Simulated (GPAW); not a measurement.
Runs of GPAW 26.7.0 on BaTiO3. It takes space group P4mm (No. 99, tetragonal). Conventional cell: a = 4.000 Å, b = 4.000 Å, c = 4.018 Å, α = 90.00°, β = 90.00°, γ = 90.00°. Ba (site symmetry 4mm) is surrounded by 12 O at 2.79 to 2.88 Å. Ti (site symmetry 4mm) has 6 O at 1.89 to 2.13 Å as nearest neighbours. Around O (site symmetry 2mm) lie 2 Ti at 2.00 Å. O (site symmetry 4mm) is surrounded by 2 Ti at 1.89 to 2.13 Å. 

```csv
task,level,potentials or basis,spin,cell,eigensolver,optimizer,fmax,max steps,target pressure,gap on the mesh (eV),pressure (GPa),relaxed volume (Å³/atom),largest force (eV/Å)
relaxation of cell and atoms,BLYP+D3,"PAW data sets generated in the run's folder for this functional, pw",off,relaxed,davidson,BFGS,0.01 eV/Å,40,-,1.83,0.0,13.49,0.01
relaxation of cell and atoms,revTPSS,"GPAW PAW data sets (gpaw-data 1.2.1), pw",off,relaxed to -2 GPa,davidson,LBFGS,0.01 eV/Å,40,-2 GPa,1.88,-2.1,-,0.01
relaxation of cell and atoms,BP86+D3,"PAW data sets generated in the run's folder for this functional, pw",off,relaxed,-,BFGS,0.01 eV/Å,100,-,1.84,0.1,12.90,0.01
relaxation of cell and atoms,revPBE,"the program's PAW data sets (release 1.2.1) made for this functional, pw",off,relaxed,-,BFGS,0.01 eV/Å,40,-,1.81,0.0,(c),-
band structure,PBEsol,"PAW data sets generated in the run's folder for this functional, pw","SOC, no magnetisation",as given,-,-,-,-,-,(a),(b),-,0.32
relaxation of cell and atoms,PBEsol+D3(BJ),"PAW data sets generated in the run's folder for this functional, pw",off,relaxed to -1 GPa,-,LBFGS,0.05 eV/Å,40,-1 GPa,1.81,-1.2,-,0.03
band structure,LDA,"JTH PAW 2.0, LDA, pw",off,as given,-,-,-,-,-,1.69,-7.6,-,0.46
```

Alike in all rows: k mesh 4 × 4 × 4; cutoff (eV) 800; smearing fermi-dirac 0.05 eV.

Q: Fill in the values left out.

A: (a) 1.75; (b) -2.3; (c) 13.92.

Caveats: spin-orbit coupling is left out, which moves the levels of the heavy elements (some runs); the real-space grid changes only in steps as the cell moves (some runs); the PAW data sets were made with another functional, which shifts forces and pressure a little (some runs); spin-orbit coupling was added after a scalar SCF, so levels and gaps hold it while energy, forces, pressure and moments don't (some runs); this program's spin-orbit splittings come out too wide for heavy elements (some runs); this set's barium file shifts pressures by 1.5 GPa and gaps by 0.1 eV against other sets (some runs); the program truncates these outside data sets (some runs).

A k mesh can miss the band edges, and rows without SOC leave out spin-orbit coupling on Ba.

Runs at the PBE level aren't shown here.

Wall times with 5 atoms in the input: PBEsol band structure, 4.7 min; LDA band structure, 4.7 min; PBEsol+D3(BJ) cell relaxation, 6.3 min; BP86+D3 cell relaxation, 12 min; BLYP+D3 cell relaxation, 15 min; revPBE cell relaxation, 25 min; revTPSS cell relaxation, 36 min. They ran on one thread of Arm Neoverse N1 or Arm Neoverse V2. Each time covers all that its run computed. The hosts were shared with other jobs.
